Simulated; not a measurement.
## Varying the input for PdRh

All trials start from this input:

```yaml
crystal:
  lattice:
    - [1.3792149729, 0.7962901359, 4.4952460509]
    - [-1.3792149729, 0.7962901359, 4.4952460509]
    - [0.0, -1.5925802718, 4.4952460509]
  atoms:
    - { symbol: Pd, position: [0.0, 0.0, 0.0] }
    - { symbol: Rh, position: [0.5, 0.5, 0.5] }
basis:
  ecutwfc: 420
kpoints:
  mp_grid: { grid: [6, 6, 6] }
hamiltonian:
  xc: pbe
scf:
  occupations: { method: gaussian, width: 0.1 }
output:
  forces: true
  stress: true
  eigenvalues: true
```

Command:

```bash
dft run input.yaml --threads 1 --pin off --max-ram 1331MiB --backend cpu --events-out ev --progress --plain --runs-dir out
```

The run converges in 7 SCF iterations on 32 irreducible k-points: pressure -2.15 GPa, no gap.

These settings were drawn at random to show what each does; none of the numbers is a converged property of the crystal. Each trial's input is given as a difference from the reference's; energies are extrapolated to zero smearing where there is one, and pressure is positive in compression. Charged cells sit in a uniform background, and their pressures hang on that convention.

Problem. Trial 1:

```diff
 basis:
-  ecutwfc: 420
+  ecutwfc: "8 Ha"
 hamiltonian:
+  dispersion: d4
 scf:
-  occupations: { method: gaussian, width: 0.1 }
+  occupations: { method: tetrahedron_uncorrected }
+  lower_state_search: "off"
+  mixing: { preconditioner: none }
+  initial_density: { chi_scale: 0, normalization: atom }
+  max_iter: 98
```

What happens?

Solution. The run converges in 13 SCF iterations on 32 irreducible k-points: pressure 11.01 GPa (unreliable at so low a cutoff), no gap. It warns that the printed bands weren't solved further after the SCF; that the cutoff lies under the recommended one, 420 eV for these potentials.

Problem. Trial 2:

```diff
+total_charge: 1
 kpoints:
-  mp_grid: { grid: [6, 6, 6] }
+  mp_grid: { grid: [3, 3, 3] }
 hamiltonian:
-  xc: pbe
+  xc: pbesol
 scf:
-  occupations: { method: gaussian, width: 0.1 }
+  occupations: { method: tetrahedron }
+  n_extra_bands: 3
+  mixing:
+    algorithm: anderson
+    preconditioner: kerker
+    globalisation: backtrack
+  max_iter: 73
+magnetization:
+  spin_polarized: true
```

What happens?

Solution. The run converges in 20 SCF iterations on 6 irreducible k-points: pressure -3.49 GPa (with the neutralising background of the charged cell), no gap, cell moment 2.12 μB. It warns that the printed bands weren't solved further after the SCF; that no starting moments were given; that the state wasn't tested for a lower one; that forces and stress under tetrahedra may miss the energy's slope.

Problem. Trial 3:

```diff
-basis:
-  ecutwfc: 420
+basis: {}
 scf:
-  occupations: { method: gaussian, width: 0.1 }
+  occupations: { method: cold, width: 0.0013 }
+  n_extra_bands: 30
+  convergence: { dr2_threshold: "1e-3 eV" }
```

What happens?

Solution. The run converges in 3 SCF iterations on 32 irreducible k-points: energy 0.05 meV per atom below the reference, pressure -2.36 GPa, no gap. It warns that the SCF threshold is loose for the forces; that not every printed level is settled; that the SCF threshold is loose for the stress.

Problem. Trial 4:

```diff
 hamiltonian:
-  xc: pbe
+  xc: pbesol
 scf:
-  occupations: { method: gaussian, width: 0.1 }
+  occupations: { method: methfessel_paxton, width: "0.01 Ry" }
+  n_extra_bands: 3
```

How does this run end?

Solution. The run converges in 7 SCF iterations on 32 irreducible k-points: pressure -12.00 GPa, no gap.

Problem. Trial 5:

```diff
 basis:
-  ecutwfc: 420
+  ecutwfc: "9 Ha"
 hamiltonian:
+  hubbard: { sites: [{ species: Rh, l: d, u_eff: 1.0 }] }
 scf:
+  mixing: { algorithm: anderson, ndim: 12 }
+  max_iter: 57
```

What happens?

Solution. The run converges in 12 SCF iterations on 32 irreducible k-points: pressure 5.08 GPa (unreliable at so low a cutoff), no gap. It warns that the cutoff lies under the recommended one, 420 eV for these potentials; that the count of filled bands differs between k-points. Under a U the state reached may not be the lowest.

Problem. Trial 6:

```diff
+total_charge: 35
 basis:
-  ecutwfc: 420
+  ecutwfc: 340
 hamiltonian:
+  dispersion: d3bj
 scf:
+  n_extra_bands: 8
+  convergence: { dr2_threshold: tight }
+  max_iter: 94
```

What happens?

Solution. The program refuses the input:

```text
Error: YAML parse error: error: line 20 column 33: expected `<number> [<unit>]`, got `tight`
```

Next try, with these keys changed back:

```diff
 scf:
-  convergence: { dr2_threshold: tight }
```

The program refuses the input:

```text
Error: inconsistent input (total_charge): 35 leaves 0.000 electrons of the 35 valence electrons — a charged cell must keep at least one electron
```

Next try, with these keys changed back:

```diff
-total_charge: 35
```

The run converges in 7 SCF iterations on 32 irreducible k-points: pressure -9.45 GPa, no gap. It warns that the cutoff lies under the recommended one, 420 eV for these potentials.

Run times: 7 of the runs behind this (inputs of 2 atoms) took 2.1 to 5.3 s of wall time each (median 2.7 s), on one thread (processor not recorded). Of these: PBE+D3(BJ) single point, 2.1 s; PBE+D4 single point, 2.6 s; PBE single point, 2.7 s; PBEsol single point (2 runs), 2.6 to 3.6 s each; PBE+U single point, 5.3 s. Each time covers all that its run computed. The program was a development build.
